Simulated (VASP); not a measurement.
# AgBr: convergence, self-consistent run

AgBr, P1 (no. 1), 2 atoms in the cell. PBE; PAW potentials Ag, Br (PBE set). VASP 6.6.1. The atoms are moved at random off their ideal places.

Wanted: energy within 1 meV/atom; forces within 0.005 eV/Å; pressure within 0.1 GPa.

POSCAR:
```
AgBr
1.0
    0.0000000000      2.8701500000      2.8701500000
    2.8701500000      0.0000000000      2.8701500000
    2.8701500000      2.8701500000      0.0000000000
Ag Br
1 1
Direct
   -0.0030280000     -0.0016460000      0.0009530000
    0.4986780000      0.5017340000      0.5008550000
```

## FFT grids and symmetry tolerance typed by hand

| FFT grids and symmetry tolerance typed by hand | Energy less reference (meV/atom) | Forces, largest deviation (eV/Å) | Pressure (GPa) | SCF iterations | Time (s) |
|---|---|---|---|---|---|
| default | 0.0 | 0.0000 | 2.27 | 13 | 47 |
| NGX, NGY, NGZ = 40, 40, 40 | 0.0 | 0.0001 | 2.27 | 13 | 73 |
| NGX, NGY, NGZ = 26, 26, 26 | 0.0 | 0.0001 | 2.27 | 13 | 35 |
| NGX, NGY, NGZ = 20, 20, 20 | 0.0 | 0.0001 | 2.28 | 13 | 19 |
| NGX, NGY, NGZ = 18, 18, 18 | -0.3 | 0.0004 | 2.28 | 13 | 18 |
| NGXF, NGYF, NGZF = 46, 46, 46 | 0.0 | 0.0001 | 2.27 | 13 | 39 |
| NGXF, NGYF, NGZF = 92, 92, 92 | 0.0 | 0.0001 | 2.27 | 13 | 51 |
| SYMPREC = 0.001 | 0.0 | 0.0000 | 2.27 | 13 | 45 |
| SYMPREC = 1e-08 | 0.0 | 0.0000 | 2.27 | 13 | 42 |
| EWALD_CUTOFF = 2.0 | -3239.3 | 0.0275 | 38.18 | 13 | 42 |
| EWALD_CUTOFF = 8.0 | 0.0 | 0.0000 | 2.27 | 13 | 43 |

Chosen: default; NGX, NGY, NGZ = 18, 18, 18 would be accurate enough too and is faster here.

## The input

INCAR:
```
SYSTEM = AgBr
PREC     = Accurate       ! precision mode
ENCUT    = 520            ! plane-wave cutoff, eV
EDIFF    = 1E-7           ! SCF threshold, eV
ISMEAR   = 0              ! smearing method
SIGMA    = 0.02           ! smearing width, eV
LREAL    = .FALSE.        ! projectors in reciprocal space
LASPH    = .TRUE.         ! aspherical terms in the spheres
ALGO     = Normal         ! electronic algorithm
NELM     = 100            ! most SCF steps
ISIF     = 2              ! what is computed and relaxed
LWAVE    = .FALSE.        ! write WAVECAR
LCHARG   = .FALSE.        ! write CHGCAR
```

KPOINTS:
```
k-points
0
Gamma
  7 7 7
```

Commands:
```
cat potpaw_PBE.64/Ag/POTCAR potpaw_PBE.64/Br/POTCAR > POTCAR
mpirun -np 1 vasp_std > vasp.out
```

The chosen input took VASP 6.6.1 47 s on 1 core (Intel Xeon 6975P-C (Granite Rapids)), a shared host.

## An input that fails: an FFT grid typed too coarse

It runs to its end, but against the unchanged starting input it is off by 5.4 meV/atom in the energy, 0.0014 eV/Å in the forces, 0.13 GPa in the pressure.

Changes against the starting input:
```
+ NGX = 12
+ NGY = 12
+ NGZ = 12
```
